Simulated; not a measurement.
## SrNbO3 under changes of volume

One of the cells (13.481 Å³/atom); the others are scaled copies at fixed shape and fractional positions:

```
CELL_PARAMETERS angstrom
4.06969 0.00000 0.00000
0.00000 4.06969 0.00000
0.00000 0.00000 4.06969
ATOMIC_POSITIONS crystal
Nb 0.00000 0.00000 0.00000
Sr 0.50000 0.50000 0.50000
O 0.50000 0.00000 0.00000
O 0.00000 0.00000 0.50000
O 0.00000 0.50000 0.00000
```

The cell comes from a database or a generator and needn't be the stable form of this composition.

- Program: an electronic-structure code
- Functional: PBEsol
- Potentials or basis: all-electron LAPW, scalar-relativistic
- Cutoff: 349 eV (chosen from the basis error)
- Basis error allowed: 0.002 eV/atom
- k mesh: 7 × 7 × 7
- Occupations: fermi-dirac, width 0.05 eV
- Spin: no spin polarisation

```csv
volume (Å³/atom),energy over the lowest point (meV/atom),pressure (GPa)
12.672,3.99,4.5
12.942,0.00,0.3
13.211,?,?
13.481,11.34,-6.8
13.750,25.33,-9.8
14.020,44.08,-12.4
14.290,67.07,-14.8
```

Task: What does the run at 13.211 Å³/atom give?

Result: Energy over the lowest point 2.69 meV/atom; pressure -3.4 GPa.

Worked out: A Birch-Murnaghan fit of order 3 (a polynomial in V^(-2/3)) to the other rows has its minimum at 12.96 Å³/atom with B0 = V·E''(V) = 190 GPa and B' = 4.5. It gives 2.68 meV/atom at 13.211 Å³/atom, against the run's 2.69, and -dE/dV = -3.4 GPa, against -3.4.

Energies are extrapolated to zero smearing.

Caveats: an odd number of electrons without spin polarisation forces a metal; a magnetic or distorted state may lie lower.

Timing: 7 timed runs behind this (PBEsol single point; inputs of 5 atoms) took 11 to 12 s of wall time each (median 12 s), on 4 threads of Intel Xeon at 2.7 GHz. Launch command: `dft run input.yaml --threads 4 --pin off --max-ram 12288MiB --backend cpu --events-out ev --progress --plain --runs-dir out`. The hosts were shared, so the times are rough. The program was a development build.
